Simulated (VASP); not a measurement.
Input of a VASP 6.6.1 run:

INCAR

```
PREC     = Accurate       # precision mode
ENCUT    = 900            # plane-wave cutoff, eV
EDIFF    = 1E-8           # SCF threshold, eV
ISMEAR   = 0              # smearing method
SIGMA    = 0.02           # smearing width, eV
LREAL    = F              # projectors in reciprocal space
LASPH    = T              # aspherical terms in the spheres
NELM     = 100            # most SCF steps
ALGO     = Normal         # electronic algorithm
ISIF     = 2              # what is computed and relaxed
LWAVE    = F              # write WAVECAR
LCHARG   = F              # write CHGCAR
ADDGRID  = F
```

Contents of KPOINTS:

```
Automatic mesh
0
Gamma
  9 9 5
```

Contents of POSCAR:

```
TaSeS
1.0
    3.4333277683      0.0000000000      0.0000000000
   -1.7166638842      2.9733490669      0.0000000000
    0.0000000000      0.0000000000      6.3999500000
Ta Se S
1 1 1
Direct
    0.0000000000      0.0000000000      0.0105970000
    0.6666666667      0.3333333333      0.7439080000
    0.3333333333      0.6666666667      0.2454950000
```

Potentials or basis: VASP PAW LDA potentials, release 64 (Ta_pv, Se, S).

The run is started by

```bash
$ cat potpaw_LDA.64/Ta_pv/POTCAR potpaw_LDA.64/Se/POTCAR potpaw_LDA.64/S/POTCAR > POTCAR
$ mpirun -np 1 vasp_std > vasp.out
```

Predict the band gap on the k mesh.

none (metal or under the smearing width).

What does it give for the largest force?

0.590 eV/Å.

Predict the pressure.

-6.5 GPa.

Stress tensor (GPa, compression positive):
```
-6.50  0.00  0.00
 0.00 -6.50  0.00
 0.00  0.00 -6.65
```

The run has no spin-orbit coupling, so splittings on Ta are missing.

Time and hardware: the LDA single point behind this (3 atoms in its input) took 94 s on one MPI rank of Intel Xeon Platinum 8259CL (Skylake/Cascade Lake). The host was shared, so the time is rough.
